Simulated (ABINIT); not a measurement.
# NbRu (C2/m) in ABINIT: band structure with PBEsol

Aim: the band structure of NbRu with PBEsol.

Everything below comes from runs of ABINIT 10.8.3 (patched build). Logs are shortened: lines on timing, memory, paths and dates and some standing lists are left out, and cuts for length are marked. The log counts tension as positive stress, the text compression.

## (1) The crystal as given

The structure is monoclinic, space group C2/m (No. 12). Conventional cell: a = 4.658 Å, b = 3.274 Å, c = 4.237 Å, α = 90.00°, β = 90.20°, γ = 90.00°. Ru (site symmetry 2/m) has 4 Nb at 2.68 Å and 4 Ru at 2.85 Å as nearest neighbours. Around Nb (site symmetry 2/m) lie 4 Ru at 2.68 Å and 4 Nb at 2.85 Å.

The cell comes from a database or a generator and needn't be the stable form of this composition.

## (2) Band structure, PBEsol

File run.abi:

```
# Datasets: ground state, then fixed potential
ndtset 2

# Pseudopotentials
pp_dirpath "./"
pseudos "Ru.GGA_PBE-JTH.xml, Nb.GGA_PBE-JTH.xml"

# Structure
acell 2.8467715676 2.8467715676 4.2371117851 Angstrom
rprim
     0.8180962879    -0.5750812670     0.0000000000
     0.8180962879     0.5750812670     0.0000000000
    -0.0034189726     0.0000000000     0.9999941553
ntypat 2
znucl 44 41
natom 2
typat 1 2
xred
     0.5000000000     0.5000000000     0.5000000000
     0.0000000000     0.0000000000     0.0000000000
chkprim 0
chksymtnons 0
tolsym 1.0e-6

# Plane-wave basis
ecut 16.0
pawecutdg 32.0
pawxcdev 0

# Exchange and correlation
ixc -116133

# Bands and occupations
occopt 3
tsmear 0.05 eV

# SCF cycle
nstep 100

# Output
iomode 3
prtwf 0
prteig 0
prtebands 0
prtden1 1

# Dataset 1
kptopt1 1
ngkpt1 10 10 6
nshiftk1 1
shiftk1 0.0 0.0 0.0
nband1 19
tolvrs1 1.0e-9

# Dataset 2: bands along G-Y-L-I
iscf2 -2
getden2 1
nband2 25
nbdbuf2 4
tolwfr2 1.0e-11
kptopt2 -3
ndivsm2 8
prteig2 1
kptbounds2
     0.0000000000     0.0000000000     0.0000000000
     0.4998621790     0.4998621790    -0.9266614153
     0.5000000000     0.5000000000    -0.5000000000
     0.6269279828     0.3730720172    -0.5000000000
```

Potentials or basis: JTH PAW PBE v2.0.

The run is started by

```
$ abinit run.abi > log 2>&1
```

run.abo:

```text
.Version 10.8.3 of ABINIT
 DATASET    1 : space group C2/m (# 12); Bravais mC (1-face-center monocl.)
================================================================================
 Values of the parameters that define the memory need for DATASET  1.
     intxc =       0    ionmov =       0      iscf =      17    lmnmax =      18
     lnmax =       6     mgfft =      30  mpssoang =       3    mqgrid =    3001
     natom =       2  nloc_mem =       2    nspden =       1   nspinor =       1
    nsppol =       1      nsym =       4    n1xccc =       1    ntypat =       2
    occopt =       3   xclevel =       2
       mpw =         680          nfft =       12000          nkpt =         172
 PAW method is used; the additional fine FFT grid is defined by:
   mgfftf=        45    nfftf =     40500
================================================================================
================================================================================

 DATASET    2 : space group C2/m (# 12); Bravais mC (1-face-center monocl.)
================================================================================
 Values of the parameters that define the memory need for DATASET  2.
     intxc =       0    ionmov =       0      iscf =      -2    lmnmax =      18
     lnmax =       6     mgfft =      30  mpssoang =       3    mqgrid =    3001
     natom =       2  nloc_mem =       2    nspden =       1   nspinor =       1
    nsppol =       1      nsym =       4    n1xccc =       1    ntypat =       2
    occopt =       3   xclevel =       2
       mpw =         684          nfft =       12000          nkpt =          51
 PAW method is used; the additional fine FFT grid is defined by:
   mgfftf=        45    nfftf =     40500
================================================================================
================================================================================

--------------------------------------------------------------------------------
------------- Echo of variables that govern the present computation ------------
--------------------------------------------------------------------------------
 -outvars: echo values of preprocessed input variables --------
            acell      5.3796186058E+00  5.3796186058E+00  8.0069808387E+00 Bohr
              amu      1.01070000E+02  9.29063800E+01
          chkprim           0
      chksymtnons           0
             ecut      1.60000000E+01 Hartree
           getden1          0
           getden2          1
             iscf1         17
             iscf2         -2
                       outvar_i_n : Printing only first  50 k-points.
              ixc     -116133
           jdtset        1    2
                       outvar_i_n : Printing only first  50 k-points.
           kptopt1          1
           kptopt2         -3
         kptrlatt       10    0    0      0   10    0      0    0    6
          kptrlen1     4.80418850E+01
          kptrlen2     3.00000000E+01
            natom           2
            nband1         19
            nband2         25
           nbdbuf1          0
           nbdbuf2          4
           ndtset           2
           ndivsm1          0
           ndivsm2          8
            ngfft          20      20      30
          ngfftdg          30      30      45
             nkpt1        172
             nkpt2         51
            nstep         100
             nsym           4
           ntypat           2
                       prtocc : prtvol=0, do not print more k-points.
           occopt           3
        pawecutdg      3.20000000E+01 Hartree
         pawxcdev           0
        prtebands           0
           prteig1          0
[... 246 lines left out ...]
 R(2)=  4.4010460  3.0937179  0.0000000  G(2)=  0.1136094  0.1616178  0.0003884
 R(3)= -0.0273756  0.0000000  8.0069340  G(3)=  0.0000000  0.0000000  0.1248917
 Unit cell volume ucvol=  2.1803834E+02 bohr^3
 Angles (23,13,12)=  9.01602593E+01  9.01602593E+01  7.02106471E+01 degrees

 Coarse grid specifications (used for wave-functions):

 getcut: wavevector=  0.0000  0.0000  0.0000  ngfft=  20  20  30
         ecut(hartree)=     16.000   => boxcut(ratio)=   2.06642

 Fine grid specifications (used for densities):

 getcut: wavevector=  0.0000  0.0000  0.0000  ngfft=  30  30  45
         ecut(hartree)=     32.000   => boxcut(ratio)=   2.15797
--------------------------------------------------------------------------------

================================================================================
 Non-SCF case, kpt    1 (  0.00000  0.00000  0.00000), residuals and eigenvalues=
  3.75E-12  7.67E-12  6.09E-12  9.92E-12  6.08E-12  9.47E-12  9.22E-12  5.14E-12
  4.14E-12  8.15E-12  7.86E-12  4.83E-12  5.77E-12  3.60E-12  2.75E-12  8.60E-12
  6.82E-12  7.30E-12  6.67E-12  2.95E-12  5.73E-12  1.22E-09  1.30E-09  1.11E-06
  1.02E-03
 -2.1583E+00 -1.5097E+00 -1.0594E+00 -1.0530E+00 -1.0456E+00 -6.3252E-01
 -6.1249E-01 -6.0572E-01  2.5066E-01  3.1912E-01  3.8013E-01  4.1850E-01
  4.5074E-01  4.8738E-01  5.0155E-01  5.3599E-01  6.0462E-01  6.1238E-01
  6.2025E-01  6.9415E-01  9.2482E-01  9.5867E-01  1.0558E+00  1.0566E+00
  1.0985E+00
 Non-SCF case, kpt    2 (  0.01562  0.01562 -0.02896), residuals and eigenvalues=
[... 485 lines left out ...]
 -6.3233E-01 -6.2691E-01  3.8549E-01  3.8634E-01  3.9731E-01  4.0203E-01
  4.1266E-01  4.1744E-01  5.4455E-01  5.5315E-01  6.0549E-01  6.2922E-01
  8.0918E-01  8.3855E-01  8.7689E-01  8.7838E-01  8.7960E-01  9.2402E-01
  1.1853E+00
 Non-SCF case, kpt   51 (  0.62693  0.37307 -0.50000), residuals and eigenvalues=
  5.78E-12  3.45E-12  9.13E-12  7.34E-12  4.73E-12  4.89E-12  3.22E-12  4.07E-12
  5.25E-12  6.35E-12  7.21E-12  5.59E-12  7.06E-12  7.99E-12  6.03E-12  3.47E-12
  4.45E-12  6.54E-12  2.28E-12  1.73E-12  4.02E-12  2.65E-12  7.02E-12  5.99E-12
  8.48E-05
 -2.1565E+00 -1.5024E+00 -1.0596E+00 -1.0579E+00 -1.0568E+00 -6.4296E-01
 -6.3260E-01 -6.2694E-01  3.8714E-01  3.9222E-01  3.9571E-01  3.9649E-01
  4.0444E-01  4.2621E-01  5.4562E-01  5.5379E-01  6.1119E-01  6.1803E-01
  8.0940E-01  8.5080E-01  8.6600E-01  8.7226E-01  8.9465E-01  9.0852E-01
  1.2082E+00

--- !ResultsGS
iteration_state: {dtset: 2, }
comment   : Summary of ground state results
lattice_vectors:
- [  4.4010460,  -3.0937179,   0.0000000, ]
- [  4.4010460,   3.0937179,   0.0000000, ]
- [ -0.0273756,   0.0000000,   8.0069340, ]
lattice_lengths: [   5.37962,    5.37962,    8.00698, ]
lattice_angles: [ 90.160,  90.160,  70.211, ] # degrees, (23, 13, 12)
lattice_volume:   2.1803834E+02
convergence: {deltae:  0.000E+00, res2:  0.000E+00, residm:  9.993E-12, diffor:  0.000E+00, }
etotal    :  -1.53214344E+02
entropy   :   0.00000000E+00
fermie    :   5.09520295E-01
cartesian_stress_tensor: null
pressure_GPa: null
xred      :
- [  5.0000E-01,   5.0000E-01,   5.0000E-01, Ru]
- [  0.0000E+00,   0.0000E+00,   0.0000E+00, Nb]
cartesian_forces: null
force_length_stats: {min: null, max: null, mean: null, }
...

 Integrated electronic density in atomic spheres:
 ------------------------------------------------
 Atom  Sphere_radius  Integrated_density
    1        2.21047         13.66680493
    2        2.22094         10.14950294

================================================================================

 ----iterations are completed or convergence reached----

 Mean square residual over all n,k,spin=   56.530E-13; max=  99.927E-13
 reduced coordinates (array xred) for    2 atoms
       0.500000000000      0.500000000000      0.500000000000
       0.000000000000      0.000000000000      0.000000000000

 cartesian coordinates (angstrom) at end:
    1      2.32168996740463    -0.00000000000000     2.11854351022637
    2      0.00000000000000     0.00000000000000     0.00000000000000
 length scales=  5.379618605785  5.379618605785  8.006980838695 bohr
              =  2.846771567600  2.846771567600  4.237111785100 angstroms
 Eigenvalues (hartree) for nkpt=  51  k points:
 kpt#   1, nband= 25, wtk=  1.00000, kpt=  0.0000  0.0000  0.0000 (reduced coord)
  -2.15834   -1.50967   -1.05936   -1.05300   -1.04564   -0.63252   -0.61249   -0.60572
   0.25066    0.31912    0.38013    0.41850    0.45074    0.48738    0.50155    0.53599
   0.60462    0.61238    0.62025    0.69415    0.92482    0.95867    1.05575    1.05660
   1.09851
 kpt#   2, nband= 25, wtk=  1.00000, kpt=  0.0156  0.0156 -0.0290 (reduced coord)
  -2.15834   -1.50965   -1.05935   -1.05302   -1.04567   -0.63252   -0.61253   -0.60583
   0.25138    0.31953    0.38055    0.41866    0.45067    0.48749    0.50089    0.53529
   0.59923    0.61153    0.62556    0.69316    0.92640    0.95954    1.05692    1.05746
   1.09683
 kpt#   3, nband= 25, wtk=  1.00000, kpt=  0.0312  0.0312 -0.0579 (reduced coord)
  -2.15832   -1.50960   -1.05930   -1.05306   -1.04578   -0.63254   -0.61268   -0.60617
   0.25356    0.32074    0.38180    0.41915    0.45046    0.48784    0.49879    0.53323
   0.59056    0.60896    0.63418    0.69019    0.93097    0.96228    1.05995    1.06040
   1.10307
 kpt#   4, nband= 25, wtk=  1.00000, kpt=  0.0469  0.0469 -0.0869 (reduced coord)
  -2.15830   -1.50951   -1.05923   -1.05313   -1.04596   -0.63257   -0.61292   -0.60673
[... 224 lines left out ...]
  -2.15641   -1.50210   -1.05936   -1.05882   -1.05651   -0.64578   -0.63202   -0.62690
   0.37922    0.38555    0.39876    0.40374    0.41344    0.42162    0.54177    0.55301
   0.59880    0.64120    0.80585    0.82718    0.85892    0.88677    0.89567    0.94002
   1.16142
 kpt#  50, nband= 25, wtk=  1.00000, kpt=  0.6111  0.3889 -0.5000 (reduced coord)
  -2.15646   -1.50226   -1.05947   -1.05837   -1.05663   -0.64445   -0.63233   -0.62691
   0.38549    0.38634    0.39731    0.40203    0.41266    0.41744    0.54455    0.55315
   0.60549    0.62922    0.80918    0.83855    0.87689    0.87838    0.87960    0.92402
   1.18527
 kpt#  51, nband= 25, wtk=  1.00000, kpt=  0.6269  0.3731 -0.5000 (reduced coord)
  -2.15651   -1.50245   -1.05958   -1.05787   -1.05676   -0.64296   -0.63260   -0.62694
   0.38714    0.39222    0.39571    0.39649    0.40444    0.42621    0.54562    0.55379
   0.61119    0.61803    0.80940    0.85080    0.86600    0.87226    0.89465    0.90852
   1.20817

== END DATASET(S) ==============================================================
================================================================================

 -outvars: echo values of variables after computation  --------
            acell      5.3796186058E+00  5.3796186058E+00  8.0069808387E+00 Bohr
           etotal1    -1.5321434354E+02
            fcart1    -0.0000000000E+00 -0.0000000000E+00 -0.0000000000E+00
                      -0.0000000000E+00 -0.0000000000E+00 -0.0000000000E+00
            rprim      8.1809628790E-01 -5.7508126700E-01  0.0000000000E+00
                       8.1809628790E-01  5.7508126700E-01  0.0000000000E+00
                      -3.4189726000E-03  0.0000000000E+00  9.9999415530E-01
           strten1     3.5855654730E-04  3.3607966497E-04  3.5607742221E-04
                       0.0000000000E+00 -7.2184552303E-06  0.0000000000E+00
           xangst      2.3216899674E+00 -2.6622251194E-17  2.1185435102E+00
                       0.0000000000E+00  0.0000000000E+00  0.0000000000E+00
             xred      5.0000000000E-01  5.0000000000E-01  5.0000000000E-01
                       0.0000000000E+00  0.0000000000E+00  0.0000000000E+00
 Calculation completed.
```

Wall time 73 s (1 thread of Arm Neoverse V2, shared host); peak memory 0.15 GiB.

What came out:

- Free energy: -4169.1747 eV
- Pressure: -10.3 GPa
- Band gap on the k mesh: none (metal or under the smearing width)
- Valence electrons inside the program's atomic spheres: Ru 13.67; Nb 10.15

Levels at the corners of the path, in eV from the Fermi level:
```
point  band 12  band 13  band 14  band 15  band 16  band 17
    Γ    -2.48    -1.60    -0.60    -0.22     0.72     2.59
    Y    -3.84     0.65     1.22     1.46     2.93     3.47
    L    -2.90    -1.94    -1.06    -0.03     1.26     1.57
    I    -3.08    -2.86    -2.27     0.98     1.20     2.77
```

Caveat: the PAW data sets were made with another functional, which shifts forces and pressure a little.
